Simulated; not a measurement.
Structure: a 9-atom cell of Cs2GeF6 started from a crystallographic database, at its r2SCAN minimum. Space group Fm-3m (No. 225), cubic; conventional cell a = 8.979 Å, 20.11 Å³ an atom. Cs is surrounded by 12 F at 3.20 Å; Ge is surrounded by 6 F at 1.81 Å; F is surrounded by 1 Ge at 1.81 Å and 4 Cs at 3.20 Å.

```cif
data_structure
_symmetry_space_group_name_H-M 'P 1'
_symmetry_Int_Tables_number 1
_cell_length_a 6.3494
_cell_length_b 6.3494
_cell_length_c 6.3494
_cell_angle_alpha 60.000
_cell_angle_beta 60.000
_cell_angle_gamma 60.000
_cell_volume 181.00
loop_
_atom_site_label
_atom_site_type_symbol
_atom_site_fract_x
_atom_site_fract_y
_atom_site_fract_z
_atom_site_occupancy
Cs1 Cs 0.25000 0.25000 0.25000 1
Cs2 Cs 0.75000 0.75000 0.75000 1
Ge1 Ge 0.00000 0.00000 0.00000 1
F1 F 0.79873 0.20127 0.20127 1
F2 F 0.20127 0.79873 0.20127 1
F3 F 0.20127 0.79873 0.79873 1
F4 F 0.79873 0.20127 0.79873 1
F5 F 0.20127 0.20127 0.79873 1
F6 F 0.79873 0.79873 0.20127 1
```

The questions ask for values computed with a PAW code on this geometry. The values are computed, spin-unpolarised, and not measurements.

Given (6×6×6 mesh): The PBE gap is direct at Γ: 6.48 eV.

Problem. How does the gap change from PBE to r2SCAN (6×6×6)?

Solution. The r2SCAN gap is direct at Γ: 7.37 eV. The gap differs by +0.89 eV from PBE's.

Problem. Estimate the gap with HSE06 on 4×4×4.

Solution. With HSE06 the gap is 8.75 eV and direct, at Γ. The gap differs by +2.27 eV from PBE's.

Problem. How does the gap change from PBE to PBE0 (4×4×4)?

Solution. The PBE0 gap is direct at Γ: 9.52 eV. The gap differs by +3.04 eV from PBE's.

Problem. How strongly does the crystal screen a field with clamped ions (r2SCAN)?

Solution. The electronic dielectric tensor ε∞ is 2.02 in all directions. Born charges, averaged over directions: Cs +1.31, Ge +3.27, F -0.98 e. The program notes that the ground state's band table doesn't vouch for all the bands that the response reads.

Spin-orbit coupling is left out.

The meshes of the hybrids are coarse, so their gaps aren't converged to the digits shown.

Time and hardware: 7 timed runs behind this (inputs of 9 atoms) took 6.6 to 49 s of wall time each (median 15 s), on 2 threads of AMD EPYC 7R13 (Zen 3), plus one NVIDIA H100 GPU for 3 of the runs. For example: PBE band structure, 6.6 s on 2 threads; r2SCAN single point, 7.1 s on 2 threads; PBE relaxation, 10 s on 2 threads; r2SCAN relaxation, 17 s on 2 threads; PBE0 single point, 46 s on one NVIDIA H100 GPU, with 2 threads; HSE06 single point, 49 s on one NVIDIA H100 GPU, with 2 threads. This isn't a like-for-like benchmark. The hosts were shared with other jobs. The program was a development build.
